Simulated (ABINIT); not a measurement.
Wanted: the native input for an ABINIT 10.8.3 (patched build) run.

```yaml
Task: band structure
Functional: PBEsol
Potentials_or_basis: JTH PAW PBE v2.0
Cutoff: 599 eV
k_mesh: 8 × 8 × 8
Occupations: fermi-dirac, width 0.05 eV
Spin: no spin polarisation
Fine-grid_cutoff: 1197.3 eV
```

Crystal: Zn2SeS.

```
Se Zn S
1.0
     1.95375    1.12800    6.38365
    -1.95375    1.12800    6.38365
     0.00000   -2.25600    6.38365
Se Zn S
1 2 1
Direct
  0.62453 0.62453 0.62453
  0.49638 0.49638 0.49638
  0.00374 0.00374 0.00374
  0.12535 0.12535 0.12535
```

The cell comes from a database or a generator and needn't be the stable form of this composition.

One way to write it, as run:

run.abi

```
# Datasets: ground state, then fixed potential
ndtset 2

# Pseudopotentials
pp_dirpath "./"
pseudos "Se.GGA_PBE-JTH.xml, Zn.GGA_PBE-JTH.xml, S.GGA_PBE-JTH.xml"

# Structure
acell 3*1.0
rprim
     3.6920517251     2.1316070573    12.0633561413
    -3.6920517251     2.1316070573    12.0633561413
     0.0000000000    -4.2632141147    12.0633561413
ntypat 3
znucl 34 30 16
natom 4
typat 1 2 2 3
xred
     0.6245269400     0.6245269400     0.6245269400
     0.4963773900     0.4963773900     0.4963773900
     0.0037438600     0.0037438600     0.0037438600
     0.1253508100     0.1253508100     0.1253508100

# Plane-wave basis
ecut 22.0
pawecutdg 44.0
pawxcdev 0

# Exchange and correlation
ixc -116133

# Bands and occupations
occopt 3
tsmear 0.05 eV

# SCF cycle
nstep 100

# Output
iomode 3
prtwf 0
prteig 0
prtebands 0
enunit 1
prtden1 1

# Dataset 1
kptopt1 1
ngkpt1 8 8 8
nshiftk1 1
shiftk1 0.0 0.0 0.0
nband1 22
tolvrs1 1.0e-9

# Dataset 2: bands along G-L-B1
iscf2 -2
getden2 1
nband2 28
nbdbuf2 4
tolwfr2 1.0e-11
kptopt2 -2
ndivsm2 8
prteig2 1
prtvol2 -3
kptbounds2
     0.0000000000     0.0000000000     0.0000000000
     0.5000000000     0.0000000000     0.0000000000
     0.5000000000     0.1874821616    -0.1874821616
```

Potentials or basis: JTH PAW PBE v2.0.

Command:

```console
$ mpirun --bind-to none -np 4 abinit run.abi > log 2>&1
```

It gave:

- Pressure: -1.3 GPa
- Largest force: 0.028 eV/Å
- Band gap on the k mesh: 1.36 eV, direct
- Band gap along the path: 1.36 eV, direct
- Valence electrons inside the program's atomic spheres: Se 4.02; Zn 10.75, 10.81; S 3.57

Caveat: the PAW data sets were made with another functional, which shifts forces and pressure a little.

It took 3.8 min on 4 MPI ranks on Arm Neoverse V2, on a shared host, peak memory 1 GiB a rank.
